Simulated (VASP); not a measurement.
# FeBiO3 (R3c) in VASP: notebook

The runs below take FeBiO3 through single point, with PBE+U.

Program: VASP 6.6.1. These are calculated values, not measurements. Logs are shortened: lines on timing, memory, paths and dates and some standing lists are left out, and cuts for length are marked.

## 1. The crystal as given

It takes space group R3c (No. 161, trigonal). Conventional cell: a = 5.588 Å, b = 5.588 Å, c = 13.867 Å, α = 90.00°, β = 90.00°, γ = 120.00°. Around Bi (site symmetry 3) lie 6 O at 2.31 to 2.52 Å. Fe (site symmetry 3) is surrounded by 6 O at 1.94 to 2.12 Å. O (site symmetry 1) has 2 Fe at 1.94 to 2.12 Å as nearest neighbours.

## 2. Single point, PBE+U, collinear spin, ferromagnetic start

File INCAR:

```
PREC     = Accurate       # precision mode
ENCUT    = 520            # plane-wave cutoff, eV
EDIFF    = 1E-7           # SCF threshold, eV
ISMEAR   = -1             # smearing method
SIGMA    = 0.05           # smearing width, eV
LREAL    = F              # projectors in reciprocal space
LASPH    = T              # aspherical terms in the spheres
NELM     = 150            # most SCF steps
ALGO     = Normal         # electronic algorithm
ISIF     = 2              # what is computed and relaxed
LWAVE    = F              # write WAVECAR
LCHARG   = T              # write CHGCAR
ISPIN    = 2              # spin polarisation
MAGMOM   = 0 0 3 3 0 0 0 0 0 0 # initial moments
LORBIT   = 11             # projections on sites
LMAXMIX  = 4              # l up to which the mixer works
LDAU     = T              # DFT+U
LDAUTYPE = 2            
LDAUL    = -1 2 -1        # shell
LDAUU    = 0 6 0          # U, eV
LDAUJ    = 0 0 0        
LDAUPRINT= 1            
GGA      = PE             # functional
LELF     = T              # ELF
LVHAR    = T
```

File KPOINTS:

```
regular mesh
0
Gamma
  5 5 5
```

File POSCAR:

```
FeBiO3
1.0
    2.7938000000      1.6130011821      4.6223333333
   -2.7938000000      1.6130011821      4.6223333333
    0.0000000000     -3.2260023641      4.6223333333
Bi Fe O
2 2 6
Direct
    0.5000000000      0.5000000000      0.5000000000
    0.0000000000      0.0000000000      0.0000000000
    0.2788000000      0.2788000000      0.2788000000
    0.7788000000      0.7788000000      0.7788000000
    0.5577000000      0.1027000000      0.9767000000
    0.1027000000      0.9767000000      0.5577000000
    0.9767000000      0.5577000000      0.1027000000
    0.0577000000      0.4767000000      0.6027000000
    0.6027000000      0.0577000000      0.4767000000
    0.4767000000      0.6027000000      0.0577000000
```

Potentials or basis: VASP PAW PBE potentials, release 64 (Bi_d, Fe, O).

Command:

```
$ cat potpaw_PBE.64/Bi_d/POTCAR potpaw_PBE.64/Fe/POTCAR potpaw_PBE.64/O/POTCAR > POTCAR
$ mpirun -np 1 vasp_std > vasp.out
```

OUTCAR:

```text
PREC = Accurate
   ENCUT = 520
   EDIFF = 1E-7
   ISMEAR = -1
   LREAL = F
   LASPH = T
   NELM = 150
   ISIF = 2
   ISPIN = 2
   LORBIT = 11
   GGA = PE

 ion  position               nearest neighbor table
   1  0.500  0.500  0.500-  10 2.31   9 2.31   8 2.31   6 2.52   5 2.52   7 2.52   3 3.07   4 3.31
                             4 3.31   4 3.31
   2  0.000  0.000  0.000-   6 2.31   5 2.31   7 2.31  10 2.52   9 2.52   8 2.52   4 3.07   3 3.31
                             3 3.31   3 3.31
   3  0.279  0.279  0.279-   5 1.94   7 1.94   6 1.94   8 2.12   9 2.12  10 2.12   1 3.07   2 3.31
                             2 3.31   2 3.31
   4  0.779  0.779  0.779-   9 1.94   8 1.94  10 1.94   7 2.12   5 2.12   6 2.12   2 3.07   1 3.31
                             1 3.31   1 3.31
   5  0.558  0.103  0.977-   3 1.94   4 2.12   2 2.31   1 2.52
   6  0.103  0.977  0.558-   3 1.94   4 2.12   2 2.31   1 2.52
   7  0.977  0.558  0.103-   3 1.94   4 2.12   2 2.31   1 2.52
   8  0.058  0.477  0.603-   4 1.94   3 2.12   1 2.31   2 2.52
   9  0.603  0.058  0.477-   4 1.94   3 2.12   1 2.31   2 2.52
  10  0.477  0.603  0.058-   4 1.94   3 2.12   1 2.31   2 2.52

  LATTYP: Found a trigonal (rhomboedric) cell.
 ALAT       =     5.6367594146
 COS(alpha) =     0.5086831894

  Lattice vectors:

 A1 = (   2.7938000000,   1.6130011821,   4.6223333333)
 A2 = (  -2.7938000000,   1.6130011821,   4.6223333333)
 A3 = (   0.0000000000,  -3.2260023641,   4.6223333333)

Analysis of symmetry for initial positions (statically):
=====================================================================
 Subroutine PRICEL returns:
 Original cell was already a primitive cell.

 Routine SETGRP: Setting up the symmetry group for a
 trigonal (rhombohedral) supercell.

 Subroutine GETGRP returns: Found  6 space group operations
 (whereof  3 operations were pure point group operations)
 out of a pool of 12 trial point group operations.

The static configuration has the point symmetry C_3 .
 The point group associated with its full space group is C_3v.

Analysis of symmetry for dynamics (positions and initial velocities):
=====================================================================
 Subroutine PRICEL returns:
 Original cell was already a primitive cell.

 Routine SETGRP: Setting up the symmetry group for a
 trigonal (rhombohedral) supercell.

 Subroutine GETGRP returns: Found  6 space group operations
 (whereof  3 operations were pure point group operations)
 out of a pool of 12 trial point group operations.

The dynamic configuration has the point symmetry C_3 .
 The point group associated with its full space group is C_3v.

Analysis of structural, dynamic, and magnetic symmetry:
=====================================================================
 Subroutine PRICEL returns:
 Original cell was already a primitive cell.

 Routine SETGRP: Setting up the symmetry group for a
 trigonal (rhombohedral) supercell.

 Subroutine GETGRP returns: Found  6 space group operations
 (whereof  3 operations were pure point group operations)
 out of a pool of 12 trial point group operations.

The overall configuration has the point symmetry C_3 .
 The point group associated with its full space group is C_3v.

 Subroutine INISYM returns: Found  6 space group operations
 (whereof  3 operations are pure point group operations),
 and found     1 'primitive' translations

----------------------------------------------------------------------------------------

                                     Primitive cell

  volume of cell :     124.9806

  direct lattice vectors                    reciprocal lattice vectors
     2.793800000  1.613001182  4.622333333     0.178967714  0.103327058  0.072113651
    -2.793800000  1.613001182  4.622333333    -0.178967714  0.103327058  0.072113651
     0.000000000 -3.226002364  4.622333333     0.000000000 -0.206654116  0.072113651

  length of vectors
[... 171 lines left out ...]
 onsite density matrix

spin component  1

  1.0251  0.0260 -0.0000 -0.0355 -0.0000
  0.0260  1.0458  0.0000  0.0000 -0.0355
[... 33 lines left out ...]

 val. band max:        5.5861580945   @ k =   0.0000   0.0000   0.0000
 cond. band min:       7.7810183691   @ k =  -0.4000   0.4000   0.0000
 fundamental gap:      2.1948602746
 Fermi energy:         6.7101717340

 spin component 1

 k-point     1 :       0.0000    0.0000    0.0000
  band No.  band energies     occupation
      1     -16.5883      1.00000
      2     -16.5883      1.00000
      3     -16.5135      1.00000
      4     -16.5135      1.00000
      5     -16.5043      1.00000
      6     -16.4662      1.00000
[... 1034 lines left out ...]
     51      11.0218      0.00000
     52      11.3928      0.00000
 Fermi energy:         6.7101717340

 spin component 2

 k-point     1 :       0.0000    0.0000    0.0000
  band No.  band energies     occupation
      1     -16.5758      1.00000
      2     -16.5758      1.00000
      3     -16.5057      1.00000
      4     -16.5057      1.00000
      5     -16.4969      1.00000
      6     -16.4623      1.00000
[... 1034 lines left out ...]
     51      11.1739      0.00000
     52      11.5251      0.00000

------------------------ aborting loop because EDIFF is reached ----------------------------------------

  FORCE on cell =-STRESS in cart. coord.  units (eV):
  Direction    XX          YY          ZZ          XY          YZ          ZX
  --------------------------------------------------------------------------------------
  -------------------------------------------------------------------------------------
  Total        2.0886195      2.0886195      3.4490555      0.0000000      0.0000000      0.0000000
  in kB       26.7748720     26.7748720     44.2148606      0.0000000      0.0000000      0.0000000
  external PRESSURE =      32.5882015 kB  Pullay stress =       0.0000000 kB

 VOLUME and BASIS-vectors are now :
 -----------------------------------------------------------------------------
  energy-cutoff  :      520.00
  volume of cell :      124.98
      direct lattice vectors                 reciprocal lattice vectors
     2.793800000  1.613001182  4.622333333     0.178967714  0.103327058  0.072113651
    -2.793800000  1.613001182  4.622333333    -0.178967714  0.103327058  0.072113651
     0.000000000 -3.226002364  4.622333333     0.000000000 -0.206654116  0.072113651

 POSITION                                       TOTAL-FORCE (eV/Angst)
 -----------------------------------------------------------------------------------
      0.00000      0.00000      6.93350         0.000000      0.000000      0.128698
      0.00000      0.00000      0.00000         0.000000      0.000000      0.128698
      0.00000      0.00000      3.86612         0.000000      0.000000      0.143729
      0.00000      0.00000     10.79962         0.000000      0.000000      0.143729
      1.27118     -2.08561      7.56722         0.251354      0.313020     -0.090809
     -2.44178     -0.05807      7.56722         0.145406     -0.374189     -0.090809
      1.17060      2.14368      7.56722        -0.396760      0.061169     -0.090809
     -1.17060     -1.08232      5.25606         0.396760      0.061169     -0.090809
      1.52262     -0.47261      5.25606        -0.251354      0.313020     -0.090809
     -0.35202      1.55493      5.25606        -0.145406     -0.374189     -0.090809
 -----------------------------------------------------------------------------------
    total drift:                                0.000000      0.000000      0.001246

  FREE ENERGIE OF THE ION-ELECTRON SYSTEM (eV)
  ---------------------------------------------------
  free  energy   TOTEN  =       -61.4208744405 eV

  energy  without entropy=      -61.4208744404  energy(sigma->0) =      -61.42087444

 total charge

# of ion       s       p       d       tot
------------------------------------------
    1        1.651   0.845  10.017  12.513
    2        1.651   0.845  10.017  12.513
    3        0.389   0.566   5.825   6.780
    4        0.389   0.566   5.825   6.780
    5        1.568   3.443   0.000   5.012
    6        1.568   3.443   0.000   5.012
    7        1.568   3.443   0.000   5.012
    8        1.568   3.443   0.000   5.012
    9        1.568   3.443   0.000   5.012
   10        1.568   3.443   0.000   5.012
--------------------------------------------------
tot         13.490  23.482  31.685  68.657

 magnetization (x)

# of ion       s       p       d       tot
------------------------------------------
    1        0.003   0.009   0.001   0.013
    2        0.003   0.009   0.001   0.013
    3        0.026   0.044   4.397   4.468
    4        0.026   0.044   4.397   4.468
    5        0.009   0.151   0.000   0.161
    6        0.009   0.151   0.000   0.161
    7        0.009   0.151   0.000   0.161
    8        0.009   0.151   0.000   0.161
    9        0.009   0.151   0.000   0.161
   10        0.009   0.151   0.000   0.161
--------------------------------------------------
tot          0.115   1.014   8.795   9.924
```

Wall time 3.2 min (1 thread of Intel Xeon 6975P-C (Granite Rapids), shared host); peak memory 0.42 GiB.

Results:

```
Free energy                                           : -61.4209 eV
Pressure                                              : 3.3 GPa
Largest force                                         : 0.412 eV/Å
Band gap on the k mesh                                : 2.19 eV, indirect (least direct gap 2.33 eV)
Net moment                                            : 10.00 μB per cell
Site moments                                          : Bi +0.01; Fe +4.47; O +0.16 μB
Valence electrons inside the program's atomic spheres : Bi 12.51; Fe 6.78; O 5.01
```

Forces in eV/Å, atoms in the order of the input:
```
Bi   0.000  0.000  0.129
Bi   0.000  0.000  0.129
Fe   0.000  0.000  0.144
Fe   0.000  0.000  0.144
O    0.251  0.313 -0.091
O    0.145 -0.374 -0.091
O   -0.397  0.061 -0.091
O    0.397  0.061 -0.091
O   -0.251  0.313 -0.091
O   -0.145 -0.374 -0.091
```

Stress tensor (GPa, compression positive):
```
2.68 0.00 0.00
0.00 2.68 0.00
0.00 0.00 4.42
```

Eigenvalues of the final occupation matrices:
| site | spin | trace | eigenvalues |
| --- | --- | --- | --- |
| site 3 d | 1 | 5.13 | 0.99 0.99 0.99 1.08 1.08 |
| site 3 d | 2 | 0.72 | 0.07 0.08 0.08 0.25 0.25 |
| site 4 d | 1 | 5.13 | 0.99 0.99 0.99 1.08 1.08 |
| site 4 d | 2 | 0.72 | 0.07 0.08 0.08 0.25 0.25 |

Caveat: spin-orbit coupling is left out, which as a rule narrows the gap of such compounds by several tenths of an eV; an odd mesh through Γ misses points on the zone boundary, where band edges often lie; only a ferromagnetic start was run, and an antiferromagnetic order may lie lower in energy.

## 3. Single point, PBE+U, collinear spin, antiferromagnetic start

INCAR: that of step 2 with these lines changed.

```diff
@@ -13,3 +13,3 @@
 ISPIN    = 2              # spin polarisation
-MAGMOM   = 0 0 3 3 0 0 0 0 0 0 # initial moments
+MAGMOM   = 0 0 3 -3 0 0 0 0 0 0 # initial moments
 LORBIT   = 11             # projections on sites
```

KPOINTS is that of step 2.

POSCAR is that of step 2.

Potentials or basis: VASP PAW PBE potentials, release 64 (Bi_d, Fe, O).

Command:

```
$ cat potpaw_PBE.64/Bi_d/POTCAR potpaw_PBE.64/Fe/POTCAR potpaw_PBE.64/O/POTCAR > POTCAR
$ mpirun -np 1 vasp_std > vasp.out
```

It took 3.6 min on 1 thread of Intel Xeon 6975P-C (Granite Rapids), shared host; peak memory 0.42 GiB.

It converged, with:

```
Free energy                                           : -61.7520 eV
Pressure                                              : 2.5 GPa
Largest force                                         : 0.409 eV/Å
Band gap on the k mesh                                : 2.80 eV, indirect (least direct gap 2.93 eV)
Net moment                                            : 0.00 μB per cell
Site moments                                          : Bi -0.00, +0.00; Fe +4.34, -4.34; O +0.04, -0.04 μB
Valence electrons inside the program's atomic spheres : Bi 12.51; Fe 6.79; O 5.01
```

Forces in eV/Å, atoms in the order of the input:
```
Bi   0.000  0.000  0.121
Bi   0.000  0.000  0.121
Fe   0.000  0.000  0.291
Fe   0.000  0.000  0.291
O    0.275  0.269 -0.137
O    0.095 -0.373 -0.137
O   -0.370  0.104 -0.137
O    0.370  0.104 -0.137
O   -0.275  0.269 -0.137
O   -0.095 -0.373 -0.137
```

Stress tensor (GPa, compression positive):
```
1.98 0.00 0.00
0.00 1.98 0.00
0.00 0.00 3.44
```

Levels at points of the mesh, in eV from the valence-band top:
Spin up:
```csv
k point,band 38,band 39,band 40,band 41,band 42,band 43,band 44,band 45
"(0.00, 0.00, 0.00)",-0.75,-0.62,-0.62,-0.33,3.04,3.04,3.05,3.80
```
Spin down:
| k point | band 39 | band 40 | band 41 | band 42 | band 43 | band 44 |
| --- | --- | --- | --- | --- | --- | --- |
| (0.00, 0.00, 0.00) | -0.62 | -0.62 | -0.33 | 3.04 | 3.04 | 3.05 |

Eigenvalues of the final occupation matrices:
| site | spin | trace | eigenvalues |
| --- | --- | --- | --- |
| site 3 d | 1 | 5.10 | 0.99 0.99 0.99 1.07 1.07 |
| site 3 d | 2 | 0.78 | 0.08 0.08 0.08 0.28 0.28 |
| site 4 d | 1 | 0.78 | 0.08 0.08 0.08 0.28 0.28 |
| site 4 d | 2 | 5.10 | 0.99 0.99 0.99 1.07 1.07 |

Caveat: spin-orbit coupling is left out, which as a rule narrows the gap of such compounds by several tenths of an eV; an odd mesh through Γ misses points on the zone boundary, where band edges often lie.

## 4. Single point, PBE+U, collinear spin, ferrimagnetic start

INCAR: that of step 3 with these lines changed.

```diff
@@ -13,3 +13,3 @@
 ISPIN    = 2              # spin polarisation
-MAGMOM   = 0 0 3 -3 0 0 0 0 0 0 # initial moments
+MAGMOM   = 0 0 3 -1.5 0 0 0 0 0 0 # initial moments
 LORBIT   = 11             # projections on sites
```

KPOINTS is that of step 3.

POSCAR is that of step 3.

Command:

```
$ cat potpaw_PBE.64/Bi_d/POTCAR potpaw_PBE.64/Fe/POTCAR potpaw_PBE.64/O/POTCAR > POTCAR
$ mpirun -np 1 vasp_std > vasp.out
```

It took 4 min on 1 thread of Intel Xeon 6975P-C (Granite Rapids), shared host; peak memory 0.45 GiB.

The run converged. Its results:

| Item | Value |
| --- | --- |
| Free energy | -61.7520 eV |
| Pressure | 2.5 GPa |
| Largest force | 0.409 eV/Å |
| Band gap on the k mesh | 2.80 eV, indirect (least direct gap 2.93 eV) |
| Net moment | 0.00 μB per cell |
| Site moments | Bi -0.00, +0.00; Fe +4.34, -4.34; O +0.04, -0.04 μB |
| Valence electrons inside the program's atomic spheres | Bi 12.51; Fe 6.79; O 5.01 |

Forces in eV/Å, atoms in the order of the input:
```
Bi   0.000  0.000  0.121
Bi   0.000  0.000  0.121
Fe   0.000  0.000  0.291
Fe   0.000  0.000  0.291
O    0.275  0.269 -0.137
O    0.095 -0.373 -0.137
O   -0.370  0.104 -0.137
O    0.370  0.104 -0.137
O   -0.276  0.269 -0.137
O   -0.095 -0.373 -0.137
```

Stress tensor (GPa, compression positive):
```
1.97 0.00 0.00
0.00 1.97 0.00
0.00 0.00 3.44
```

Levels at points of the mesh, in eV from the valence-band top:
Spin up:
| k point | band 38 | band 39 | band 40 | band 41 | band 42 | band 43 | band 44 | band 45 |
| --- | --- | --- | --- | --- | --- | --- | --- | --- |
| (0.00, 0.00, 0.00) | -0.75 | -0.62 | -0.62 | -0.33 | 3.04 | 3.04 | 3.05 | 3.80 |
Spin down:
| k point | band 39 | band 40 | band 41 | band 42 | band 43 | band 44 |
| --- | --- | --- | --- | --- | --- | --- |
| (0.00, 0.00, 0.00) | -0.62 | -0.62 | -0.33 | 3.04 | 3.04 | 3.05 |

Eigenvalues of the final occupation matrices:
```csv
site,spin,trace,eigenvalues
site 3 d,1,5.10,0.99 0.99 0.99 1.07 1.07
site 3 d,2,0.78,0.08 0.08 0.08 0.28 0.28
site 4 d,1,0.78,0.08 0.08 0.08 0.28 0.28
site 4 d,2,5.10,0.99 0.99 0.99 1.07 1.07
```

Caveat: spin-orbit coupling is left out, which as a rule narrows the gap of such compounds by several tenths of an eV; an odd mesh through Γ misses points on the zone boundary, where band edges often lie.

## 5. Single point, PBE+U, collinear spin, random start

INCAR: that of step 4 with these lines changed.

```diff
@@ -13,3 +13,3 @@
 ISPIN    = 2              # spin polarisation
-MAGMOM   = 0 0 3 -1.5 0 0 0 0 0 0 # initial moments
+MAGMOM   = 0 0 1.24 3.36 0 0 0 0 0 0 # initial moments
 LORBIT   = 11             # projections on sites
```

KPOINTS is that of step 4.

POSCAR is that of step 4.

Command:

```
$ cat potpaw_PBE.64/Bi_d/POTCAR potpaw_PBE.64/Fe/POTCAR potpaw_PBE.64/O/POTCAR > POTCAR
$ mpirun -np 1 vasp_std > vasp.out
```

Wall time 4 min (1 thread of Intel Xeon 6975P-C (Granite Rapids), shared host); peak memory 0.45 GiB.

The run converged. Its results:

```yaml
Free_energy: -61.4209 eV
Pressure: 3.3 GPa
Largest_force: 0.412 eV/Å
Band_gap_on_the_k_mesh: 2.19 eV, indirect (least direct gap 2.33 eV)
Net_moment: 10.00 μB per cell
Site_moments: Bi +0.01; Fe +4.47; O +0.16 μB
Valence_electrons_inside_the_program's_atomic_spheres: Bi 12.51; Fe 6.78; O 5.01
```

Forces in eV/Å, atoms in the order of the input:
```
Bi   0.000  0.000  0.129
Bi   0.000  0.000  0.129
Fe   0.000  0.000  0.144
Fe   0.000  0.000  0.144
O    0.251  0.313 -0.091
O    0.145 -0.374 -0.091
O   -0.397  0.061 -0.091
O    0.397  0.061 -0.091
O   -0.251  0.313 -0.091
O   -0.145 -0.374 -0.091
```

Stress tensor (GPa, compression positive):
```
2.68 0.00 0.00
0.00 2.68 0.00
0.00 0.00 4.43
```

Levels at points of the mesh, in eV from the valence-band top:
Spin up:
```csv
k point,band 44,band 45,band 46,band 47,band 48,band 49
"(0.00, 0.00, 0.00)",-0.56,0.00,0.00,5.28,5.28,5.80
```
Spin down:
```tsv
k point	band 34	band 35	band 36	band 37	band 38	band 39
(0.00, 0.00, 0.00)	-0.65	-0.65	-0.38	2.34	2.34	2.39
```

Eigenvalues of the final occupation matrices:
```csv
site,spin,trace,eigenvalues
site 3 d,1,5.13,0.99 0.99 0.99 1.08 1.08
site 3 d,2,0.72,0.07 0.08 0.08 0.25 0.25
site 4 d,1,5.13,0.99 0.99 0.99 1.08 1.08
site 4 d,2,0.72,0.07 0.08 0.08 0.25 0.25
```

Caveat: spin-orbit coupling is left out, which as a rule narrows the gap of such compounds by several tenths of an eV; an odd mesh through Γ misses points on the zone boundary, where band edges often lie.

## 6. Summary

```csv
spin,gap on the mesh (eV),pressure (GPa),moment (μB),largest force (eV/Å)
"collinear, ferromagnetic start",2.19,3.3,10.00,0.41
"collinear, antiferromagnetic start",2.80,2.5,0.00,0.41
"collinear, ferrimagnetic start",2.80,2.5,0.00,0.41
"collinear, random start",2.19,3.3,10.00,0.41
```

Alike in all rows: task single point; level PBE+U; potentials or basis VASP PAW PBE potentials, release 64 (Bi_d, Fe, O); Fe d U = 6 eV; cell as given; k mesh 5 × 5 × 5; cutoff (eV) 520; smearing fermi-dirac 0.05 eV.

On the cell as given the gap runs from 2.19 eV (PBE+U) to 2.80 eV (PBE+U).

Caveats: spin-orbit coupling is left out, which as a rule narrows the gap of such compounds by several tenths of an eV; an odd mesh through Γ misses points on the zone boundary, where band edges often lie.

Total energies depend on the potentials used, so only differences within one code and one set of settings carry meaning.
